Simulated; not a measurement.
MnSe:

```
Se Mn
1.0
     0.00000    2.91000    2.91000
     2.91000    0.00000    2.91000
     2.91000    2.91000    0.00000
Se Mn
1 1
Direct
  0.75000 0.75000 0.75000
  0.00000 0.00000 0.00000
```

Base run:

| Item | Value |
| --- | --- |
| Program | unnamed code |
| Functional | RPBE |
| Potentials or basis | all-electron LAPW, scalar-relativistic |
| Cutoff | 285 eV (chosen from the basis error) |
| Basis error allowed | 0.001 eV/atom |
| k mesh | 8 × 8 × 8 |
| Occupations | gaussian, width 0.02 eV |
| Spin | collinear spin, ferromagnetic start |
| Starting moments | [0.0, 4.0] μB |

Its results: band gap on the k mesh none (metal or under the smearing width); pressure 5.6 GPa; net moment 4.99 μB per cell; site moments Se +0.12; Mn +4.44 μB.

Problem. The run is repeated on the same cell with these changes: functional from RPBE to PBEsol; occupations from gaussian, width 0.02 eV to gaussian, width 0.05 eV. What comes out?

Solution. Band gap on the k mesh none (metal or under the smearing width); pressure -0.3 GPa; net moment 4.88 μB per cell; site moments Se +0.10; Mn +4.36 μB.

Caveats: a cell with one magnetic atom can't hold antiferromagnetic order, which such compounds often take; semilocal functionals often make such compounds metallic where correlation or magnetic order opens a gap, which also shifts bond lengths.

Wall time of the runs with 2 atoms in the input: RPBE single point, 20 s; PBEsol single point, 20 s. They ran on 2 threads of Intel Xeon at 2.7 GHz. Launch command: `dft run input.yaml --threads 2 --pin off --max-ram 6144MiB --backend cpu --events-out ev --progress --plain --runs-dir out`. This isn't a like-for-like benchmark. The hosts were shared, and the program was a development build.
